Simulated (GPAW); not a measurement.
Crystal: TiTe2.

```xyz
3
Lattice="3.7770 0.0000 0.0000 -1.8885 3.2710 0.0000 0.0000 0.0000 6.4980" Properties=species:S:1:pos:R:3 pbc="T T T"
Te    0.0000    2.1807    4.7903
Te    1.8885    1.0903    1.7077
Ti    0.0000    0.0000    0.0000
```

| Property | Result |
| --- | --- |
| Program | GPAW 26.7.0 |
| Task | relaxation of cell and atoms |
| Functional | WC |
| Potentials or basis | PAW data sets generated in the run's folder for this functional |
| Cutoff | 600 eV |
| Basis | pw |
| k mesh | 6 × 6 × 3 |
| Occupations | fermi-dirac, width 0.05 eV |
| Spin | no spin polarisation |

At the start: pressure -2.5 GPa; volume 26.76 Å³/atom.

Task: Where does the relaxation end?

Result: Over 10 steps the energy falls by 8.8 meV/atom and the volume is 25.30 Å³/atom (-5.4 %); space group P-3m1 (No. 164, to 0.05 Å).

Step by step:
```tsv
step	energy change (eV)	largest force (eV/Å)	pressure (GPa)	volume (Å³)
1	0.0000	0.1676	-2.54	80.28
2	-0.0073	0.0958	-2.10	79.79
3	-0.0194	0.1898	-0.21	77.81
4	-0.0202	0.1773	-0.20	77.71
5	-0.0247	0.0051	0.04	76.06
6	-0.0250	0.0057	0.00	76.14
7	-0.0260	0.0064	-0.14	76.31
8	-0.0265	0.0040	-0.15	76.21
9	-0.0264	0.0004	-0.05	75.99
10	-0.0263	0.0000	-0.01	75.90
```

Final structure:
```
Te Ti
1.0
     3.72153    0.00000    0.00000
    -1.86077    3.22294    0.00000
     0.00000    0.00000    6.32838
Te Ti
2 1
Cartesian
  0.0000 2.1486 4.6301
  1.8608 1.0743 1.6982
  0.0000 0.0000 0.0000
```

Caveat: the real-space grid changes only in steps as the cell moves; this functional lacks dispersion, which binds the layers, so the pressure and a relaxed spacing across them are unreliable.

The WC cell relaxation behind this (3 atoms in its input) took 4.3 min of wall time on one thread of Arm Neoverse V1. The host was shared with other jobs, which can slow a run.
